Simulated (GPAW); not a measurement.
# CdS (Hawleyite) (F-43m) in GPAW: further runs, part 2 of 2

GPAW 26.7.0.

### 3 Band structure, GLLB-SC

run.py

```python
import spglib
from ase import Atoms
from ase.dft.bandgap import bandgap
from ase.io import read, write
from gpaw import GPAW, PW

atoms = read('CdS.cif')
cell, positions, numbers = spglib.find_primitive(
    (atoms.cell[:], atoms.get_scaled_positions(), atoms.numbers), symprec=1e-4)
atoms = Atoms(numbers, cell=cell, scaled_positions=positions, pbc=True)

calc = GPAW(mode=PW(600),
            xc='GLLBSC',
            kpts={'size': (6, 6, 6), 'gamma': True},
            occupations={'name': 'fermi-dirac', 'width': 0.05},
            nbands=18,
            convergence={'density': 1e-05, 'energy': 1e-05},
            maxiter=150,
            txt='gpaw.txt')
atoms.calc = calc
energy = atoms.get_potential_energy()
calc.write('gs.gpw')
write('result.traj', atoms)
print('Fermi level:', round(calc.get_fermi_level(), 4), 'eV')
print(f'Gap: {bandgap(calc)[0]:.4f} eV, direct: {bandgap(calc, direct=True)[0]:.4f} eV')

path = atoms.cell.bandpath('GXWKGLUWLK,UX', npoints=80, eps=1e-4)
bs_calc = calc.fixed_density(kpts=path, symmetry='off', nbands=29,
                             convergence={'bands': 'CBM+6.0', 'eigenstates': 1e-6}, txt='bands.txt')
bs = bs_calc.band_structure()
bs.write('bs.json')
print(f'Gap on the path: {bandgap(bs_calc)[0]:.4f} eV')

homo, lumo = bs_calc.get_homo_lumo()
response = calc.hamiltonian.xc.response
dxc_pot = response.calculate_discontinuity_potential(homo, lumo)
ks_gap, dxc = bs_calc.hamiltonian.xc.response.calculate_discontinuity(dxc_pot)
print(f'Kohn-Sham gap {ks_gap:.4f} eV, discontinuity {dxc:.4f} eV, gap {ks_gap + dxc:.4f} eV')
```

CdS.cif

```cif
data_CdS
_cell_length_a 5.83300000
_cell_length_b 5.83300000
_cell_length_c 5.83300000
_cell_angle_alpha 90.00000000
_cell_angle_beta 90.00000000
_cell_angle_gamma 90.00000000
_space_group_name_H-M_alt 'F-43m'
_space_group_name_Hall 'F -4 2 3'
_space_group_IT_number 216
loop_
_space_group_symop_operation_xyz
'x,y,z'
'y,-x,-z'
'-x,-y,z'
'-y,x,-z'
'x,-y,-z'
'y,x,z'
'-x,y,-z'
'-y,-x,z'
'z,x,y'
'-z,y,-x'
'z,-x,-y'
'-z,-y,x'
'-z,x,-y'
'z,y,x'
'-z,-x,y'
'z,-y,-x'
'y,z,x'
'-x,-z,y'
'-y,z,-x'
'x,-z,-y'
'-y,-z,x'
'x,z,y'
'y,-z,-x'
'-x,z,-y'
'x,y+1/2,z+1/2'
'y,-x+1/2,-z+1/2'
'-x,-y+1/2,z+1/2'
'-y,x+1/2,-z+1/2'
'x,-y+1/2,-z+1/2'
'y,x+1/2,z+1/2'
'-x,y+1/2,-z+1/2'
'-y,-x+1/2,z+1/2'
'z,x+1/2,y+1/2'
'-z,y+1/2,-x+1/2'
'z,-x+1/2,-y+1/2'
'-z,-y+1/2,x+1/2'
'-z,x+1/2,-y+1/2'
'z,y+1/2,x+1/2'
'-z,-x+1/2,y+1/2'
'z,-y+1/2,-x+1/2'
'y,z+1/2,x+1/2'
'-x,-z+1/2,y+1/2'
'-y,z+1/2,-x+1/2'
'x,-z+1/2,-y+1/2'
'-y,-z+1/2,x+1/2'
'x,z+1/2,y+1/2'
'y,-z+1/2,-x+1/2'
'-x,z+1/2,-y+1/2'
'x+1/2,y,z+1/2'
'y+1/2,-x,-z+1/2'
'-x+1/2,-y,z+1/2'
'-y+1/2,x,-z+1/2'
'x+1/2,-y,-z+1/2'
'y+1/2,x,z+1/2'
'-x+1/2,y,-z+1/2'
'-y+1/2,-x,z+1/2'
'z+1/2,x,y+1/2'
'-z+1/2,y,-x+1/2'
'z+1/2,-x,-y+1/2'
'-z+1/2,-y,x+1/2'
'-z+1/2,x,-y+1/2'
'z+1/2,y,x+1/2'
'-z+1/2,-x,y+1/2'
'z+1/2,-y,-x+1/2'
'y+1/2,z,x+1/2'
'-x+1/2,-z,y+1/2'
'-y+1/2,z,-x+1/2'
'x+1/2,-z,-y+1/2'
'-y+1/2,-z,x+1/2'
'x+1/2,z,y+1/2'
'y+1/2,-z,-x+1/2'
'-x+1/2,z,-y+1/2'
'x+1/2,y+1/2,z'
'y+1/2,-x+1/2,-z'
'-x+1/2,-y+1/2,z'
'-y+1/2,x+1/2,-z'
'x+1/2,-y+1/2,-z'
'y+1/2,x+1/2,z'
'-x+1/2,y+1/2,-z'
'-y+1/2,-x+1/2,z'
'z+1/2,x+1/2,y'
'-z+1/2,y+1/2,-x'
'z+1/2,-x+1/2,-y'
'-z+1/2,-y+1/2,x'
'-z+1/2,x+1/2,-y'
'z+1/2,y+1/2,x'
'-z+1/2,-x+1/2,y'
'z+1/2,-y+1/2,-x'
'y+1/2,z+1/2,x'
'-x+1/2,-z+1/2,y'
'-y+1/2,z+1/2,-x'
'x+1/2,-z+1/2,-y'
'-y+1/2,-z+1/2,x'
'x+1/2,z+1/2,y'
'y+1/2,-z+1/2,-x'
'-x+1/2,z+1/2,-y'
loop_
_atom_site_label
_atom_site_type_symbol
_atom_site_symmetry_multiplicity
_atom_site_Wyckoff_symbol
_atom_site_fract_x
_atom_site_fract_y
_atom_site_fract_z
_atom_site_occupancy
Cd1 Cd 4 a 0.0000000000 0.0000000000 0.0000000000 1
S1 S 4 c 0.2500000000 0.2500000000 0.2500000000 1
```

Potentials or basis: the program's PAW data sets (release 1.2.1) made for this functional, pw.

Started as:

```bash
$ OMP_NUM_THREADS=1 python run.py
```

gpaw.txt:

```text
___ ___ ___ _ _ _
 |   |   |_  | | | |
 | | | | | . | | | |
 |__ |  _|___|_____|  26.7.0
 |___|_|

Input parameters:
  convergence: {density: 1e-05,
                energy: 1e-05}
  kpts: {gamma: True,
         size: (6, 6, 6)}
  maxiter: 150
  mode: {ecut: 600.0,
         name: pw}
  nbands: 18
  occupations: {name: fermi-dirac,
                width: 0.05}
  xc: GLLBSC

System changes: positions, numbers, cell, pbc, initial_charges, initial_magmoms

Initialize ...

species:
  Cd:
    name:    Cadmium
    Z:       48.0
    valence: 12
    core:    36
    charge:  0.0  # [|e|]
    compensation charges:
      type: gauss
      rc: 0.38  # [Å]
      lmax: 2
    cutoffs:
      filter: 2.12  # [Å]
      core: 2.62  # [Å]
    projectors
    | kind |    occ | energy [eV] | rcut [Å] |
    |------|--------|-------------|----------|
    |   5s |  2.000 |      -8.047 |    1.191 |
    |   5p |  0.000 |      -3.235 |    1.228 |
    |   4d | 10.000 |     -14.478 |    1.164 |
    |    s |        |      19.165 |    1.191 |
    |    p |        |      23.976 |    1.228 |
    |    d |        |      12.733 |    1.164 |

    Using partial waves for Cd as LCAO basis

  S:
    name:    Sulfur
    Z:       16.0
    valence: 6
    core:    10
    charge:  0.0  # [|e|]
    compensation charges:
      type: gauss
      rc: 0.24  # [Å]
      lmax: 2
    cutoffs:
      filter: 1.77  # [Å]
      core: 1.66  # [Å]
    projectors
    | kind |    occ | energy [eV] | rcut [Å] |
    |------|--------|-------------|----------|
    |   3s |  2.000 |     -20.260 |    0.974 |
    |   3p |  4.000 |     -10.120 |    0.979 |
    |    s |        |       6.952 |    0.974 |
    |    p |        |      17.091 |    0.979 |
    |    d |        |       0.000 |    0.900 |

    Using partial waves for S as LCAO basis

Reference energy: -162941.757266  # eV

Spin-paired calculation

Convergence criteria:
 Maximum [total energy] change in last 3 cyles: 1e-05 eV / valence electron
 Maximum integral of absolute [dens]ity change: 1e-05 electrons / valence electron
 Maximum integral of absolute [eigenst]ate change: 4e-08 eV^2 / valence electron
 Maximum number of scf [iter]ations: 150
 (Square brackets indicate name in SCF output, whereas a 'c' in
 the SCF output indicates the quantity has converged.)

Symmetries present (total): 24

  ( 1  0  0)  ( 1  0  0)  ( 1  0 -1)  ( 1  0 -1)  ( 1 -1  0)  ( 1 -1  0)
  ( 0  1  0)  ( 0  0  1)  ( 0  1 -1)  ( 0  0 -1)  ( 0 -1  1)  ( 0 -1  0)
  ( 0  0  1)  ( 0  1  0)  ( 0  0 -1)  ( 0  1 -1)  ( 0 -1  0)  ( 0 -1  1)

  ( 0  1  0)  ( 0  1  0)  ( 0  1 -1)  ( 0  1 -1)  ( 0  0  1)  ( 0  0  1)
  ( 1  0  0)  ( 0  0  1)  ( 1  0 -1)  ( 0  0 -1)  ( 1  0  0)  ( 0  1  0)
  ( 0  0  1)  ( 1  0  0)  ( 0  0 -1)  ( 1  0 -1)  ( 0  1  0)  ( 1  0  0)

  ( 0  0 -1)  ( 0  0 -1)  ( 0 -1  1)  ( 0 -1  1)  ( 0 -1  0)  ( 0 -1  0)
  ( 1  0 -1)  ( 0  1 -1)  ( 1 -1  0)  ( 0 -1  0)  ( 1 -1  0)  ( 0 -1  1)
  ( 0  1 -1)  ( 1  0 -1)  ( 0 -1  0)  ( 1 -1  0)  ( 0 -1  1)  ( 1 -1  0)

  (-1  1  0)  (-1  1  0)  (-1  0  1)  (-1  0  1)  (-1  0  0)  (-1  0  0)
  (-1  0  1)  (-1  0  0)  (-1  1  0)  (-1  0  0)  (-1  1  0)  (-1  0  1)
  (-1  0  0)  (-1  0  1)  (-1  0  0)  (-1  1  0)  (-1  0  1)  (-1  1  0)

216 k-points: 6 x 6 x 6 Monkhorst-Pack grid + [1/12,1/12,1/12]
16 k-points in the irreducible part of the Brillouin zone
       k-points in crystal coordinates                weights
   0:     0.00000000    0.00000000    0.00000000          1/216
   1:     0.16666667    0.16666667    0.00000000          6/216
   2:     0.16666667    0.16666667    0.16666667          8/216
   3:     0.33333333    0.16666667    0.16666667         12/216
   4:     0.33333333    0.33333333   -0.33333333         12/216
   5:     0.33333333    0.33333333    0.00000000          6/216
   6:     0.33333333    0.33333333    0.16666667         24/216
   7:     0.33333333    0.33333333    0.33333333          8/216
   8:     0.50000000    0.33333333   -0.33333333         24/216
   9:     0.50000000    0.33333333   -0.16666667         12/216
          ...
  15:     0.50000000    0.50000000    0.50000000          4/216

Wave functions: Plane wave expansion
  Cutoff energy: 600.000 eV
  Number of coefficients (min, max): 1634, 1676
  Pulay-stress correction: 0.000000 eV/Ang^3 (de/decut=0.000000)
  Using FFTW library
  ScaLapack parameters: grid=1x1, blocksize=None
  Wavefunction extrapolation:
    Improved wavefunction reuse through dual PAW basis

Occupation numbers: Fermi-Dirac:
  width: 0.0500  # eV

Eigensolver
   Davidson(niter=2)

Densities:
  Coarse grid: 24*24*24 grid
  Fine grid: 48*48*48 grid
  Total Charge: 0.000000

Density mixing:
  Method: separate
  Backend: msr1
  Linear mixing parameter: 0.05
  old densities: 10
  Width of damping distribution: 1.1
  Damping of long wavelength oscillations: 20

Hamiltonian:
  XC and Coulomb potentials evaluated on a 48*48*48 grid
  Using the GLLBSC Exchange-Correlation functional
  External potential:
    NoExternalPotential

XC parameters: GLLBSC functional being used consists of
  -----------------------------------------------------------------------
  | Weight | Module     | Description                                   |
  -----------------------------------------------------------------------
  |  1.000 | SCREENING  | GGA_X_PBE_SOL with 2 nearest neighbor stencil |
  |  1.000 | RESPONSE   | eps=0.0500 eV                                 |
  |  1.000 | XC         | GGA_C_PBE_SOL with 2 nearest neighbor stencil |
  -----------------------------------------------------------------------

Number of atoms: 2
Number of atomic orbitals: 13
Number of bands in calculation: 18
Number of valence electrons: 18
Bands to converge: occupied

... initialized

Initializing position-dependent things.

Density initialized from atomic densities
Creating initial wave functions:
  13 bands from LCAO basis set
  5 bands from random numbers

           S

       Cd

Atomic positions and initial magnetic moments

Positions:
   0 Cd     0.000000    0.000000    0.000000    ( 0.0000,  0.0000,  0.0000)
   1 S      1.458250    1.458250    1.458250    ( 0.0000,  0.0000,  0.0000)

Unit cell:
           periodic     x           y           z      points  spacing
  1. axis:    yes    0.000000    2.916500    2.916500    24     0.1403
  2. axis:    yes    2.916500    0.000000    2.916500    24     0.1403
  3. axis:    yes    2.916500    2.916500    0.000000    24     0.1403

  Lengths:   4.124554   4.124554   4.124554
  Angles:   60.000000  60.000000  60.000000

Effective grid spacing dv^(1/3) = 0.1531

iter:   1    -7.824315
iter:   2    -7.626008   -1.08  -1.11
iter:   3    -8.159612   -0.84  -1.08
iter:   4    -7.349288   -1.47  -1.06
iter:   5    -6.892816   -1.72  -1.12
iter:   6    -7.068986   -2.27  -1.48
iter:   7    -6.854764   -1.56  -1.41
iter:   8    -6.872596   -2.94  -2.51
iter:   9    -6.848297   -3.77  -2.46
iter:  10    -6.851272   -4.04  -2.51
iter:  11    -6.861527   -4.30  -2.58
iter:  12    -6.862931   -5.33  -3.43
iter:  13    -6.862122   -6.03  -4.12
iter:  14    -6.861858   -6.89  -4.24
iter:  15    -6.860795   -7.37  -4.45
iter:  16    -6.861591   -8.08c -4.38
iter:  17    -6.861434   -9.04c -5.16c
iter:  18    -6.861460c -10.08c -5.48c

Converged after 18 iterations.

Dipole moment: (-2.554329, -2.554329, -2.554329) |e|*Ang

Energy contributions relative to reference atoms: (reference = -162941.757266)

Kinetic:        +48.586681
Potential:      -44.379029
External:        +0.000000
XC:             -11.341790
Entropy (-ST):   -0.000000
Local:           +0.272678
SIC:             +0.000000
--------------------------
Free energy:     -6.861460
Extrapolated:    -6.861460

GLLBSC response reference energy: 2.08348 eV (from HOMO)

Showing only first 2 kpts
 Kpt  Band  Eigenvalues  Occupancy
  0     7      2.08347    2.00000
  0     8      2.08347    2.00000
  0     9      3.72257    0.00000
  0    10      8.92312    0.00000

  1     7      1.57377    2.00000
  1     8      1.57377    2.00000
  1     9      5.23476    0.00000
  1    10      7.91176    0.00000

Fermi level: 2.93409

Gap: 1.639 eV
Transition (v -> c):
  (s=0, k=0, n=8, [0.00, 0.00, 0.00]) -> (s=0, k=0, n=9, [0.00, 0.00, 0.00])
No difference between direct/indirect transitions
Writing to gs.gpw (mode='')
```

What came out:

- Band gap on the k mesh with the derivative discontinuity: 2.36 eV
- Band gap of the Kohn-Sham levels: 1.64 eV
- Derivative discontinuity: 0.72 eV

Levels at the corners of the path, in eV from the valence-band top:
```csv
point,band 6,band 7,band 8,band 9,band 10,band 11,band 12,band 13
Γ,-7.72,0.00,0.00,0.00,1.64,6.84,6.84,6.84
X,-7.23,-3.81,-1.78,-1.78,4.05,4.60,9.63,11.18
W,-7.07,-3.73,-2.11,-2.10,5.63,5.85,7.67,8.39
K,-7.12,-3.77,-2.39,-1.45,4.62,5.76,8.86,9.35
Γ,-7.72,0.00,0.00,0.00,1.64,6.84,6.84,6.84
L,-7.32,-4.19,-0.71,-0.71,3.38,7.32,7.32,7.97
U,-7.12,-3.77,-2.39,-1.45,4.62,5.76,8.86,9.35
W,-7.07,-3.73,-2.11,-2.10,5.63,5.85,7.67,8.39
L,-7.32,-4.19,-0.71,-0.71,3.38,7.32,7.32,7.97
K,-7.12,-3.77,-2.39,-1.45,4.62,5.76,8.86,9.35
U,-7.12,-3.77,-2.39,-1.45,4.62,5.76,8.86,9.35
X,-7.23,-3.81,-1.78,-1.78,4.05,4.60,9.63,11.18
```

Caveat: the GLLB-SC gap is the Kohn-Sham gap of the path plus the derivative discontinuity; a model potential gives levels but no total energy.
